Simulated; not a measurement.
## SrO: the effect of functional

The system is SrO.

```
Sr O
1.0
     3.57682    0.00000    0.00000
    -1.78841    3.09762    0.00000
     0.00000    0.00000    6.25848
Sr O
2 2
Direct
  0.66667 0.33333 0.75000
  0.33333 0.66667 0.25000
  0.00000 0.00000 0.50000
  0.00000 0.00000 0.00000
```

Measurements of this composition are mostly on another form, of space group No. 225.

The cell isn't the ideal one: volume scaled by 1.02.

Alike in all runs:

- Program: an electronic-structure code
- Task: single point
- Potentials or basis: all-electron LAPW, scalar-relativistic
- Cutoff: 196 eV (chosen from the basis error)
- Basis error allowed: 0.002 eV/atom
- k mesh: 9 × 9 × 5
- Occupations: fermi-dirac, width 0.05 eV
- Spin: no spin polarisation

| functional | gap on the mesh (eV) | pressure (GPa) |
| --- | --- | --- |
| LDA | ? | ? |
| PBEsol | 2.83 | -3.9 |
| r2SCAN | 3.54 | -2.1 |

What does the run with functional LDA give?

gap on the mesh 2.76 eV; pressure -7.0 GPa.

Caveats: an odd mesh through Γ misses points on the zone boundary, where band edges often lie.

Wall-clock times with 4 atoms in the input: LDA single point, 10 s; PBEsol single point, 14 s; r2SCAN single point, 16 s. They ran on 2 threads of Intel Xeon at 2.7 GHz. The times give a sense of scale, and aren't a controlled comparison. The hosts were shared, so the times are rough. The program was a development build.
